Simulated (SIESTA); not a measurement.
LiPd under changes of volume

One of the cells (13.971 Å³/atom); the others are scaled copies at fixed shape and fractional positions:

```
CELL_PARAMETERS angstrom
2.78563 0.00000 0.00000
-1.39281 2.41242 0.00000
0.00000 0.00000 4.15796
ATOMIC_POSITIONS crystal
Pd 0.33333 0.66667 0.50000
Li 0.00000 0.00000 0.00000
```

```yaml
Program: SIESTA 5.4.2
Functional: PBE
Potentials_or_basis: PseudoDojo 0.4 standard (PBE files)
Basis: DZP (energy shift 0.002 Ry; radii capped at 9.5 bohr)
Grid_cutoff: 800 Ry
Energy_shift: 0.002 Ry
k_mesh: 11 × 11 × 7
Occupations: fermi-dirac, width 0.05 eV
Spin: no spin polarisation
```

| volume (Å³/atom) | energy over the lowest point (meV/atom) | pressure (GPa) |
| --- | --- | --- |
| 12.875 | ? | ? |
| 13.149 | 20.46 | 7.0 |
| 13.423 | 10.57 | 4.7 |
| 13.971 | 0.74 | 1.3 |
| 14.245 | 0.00 | -0.3 |
| 14.519 | 1.96 | -1.8 |

What does the run at 12.875 Å³/atom give?

Energy over the lowest point 34.39 meV/atom; pressure 9.5 GPa.

Worked out: A Birch-Murnaghan fit of order 3 (a polynomial in V^(-2/3)) to the other rows has its minimum at 14.17 Å³/atom with B0 = V·E''(V) = 78 GPa and B' = 4.0 at fixed shape and positions, which overstates the stiffness. It gives 34.03 meV/atom at 12.875 Å³/atom, against the run's 34.39, and -dE/dV = 9.1 GPa, against 9.5.

Energies are extrapolated to zero smearing.

Caveats: semicore shells carry a single zeta, which can move pressures by several GPa and volumes by a few percent; the basis of atomic orbitals isn't converged, which shifts pressures, moduli and gaps.

Time and hardware: 6 timed runs behind this (PBE single point; inputs of 2 atoms) needed 83 s to 2 min of wall time each (median 1.9 min), on one thread of Intel Xeon Platinum 8259CL (Skylake/Cascade Lake). Launch command of the longest: `siesta < LiPd.fdf > LiPd.out 2>&1`. The hosts were shared, so the times are rough.
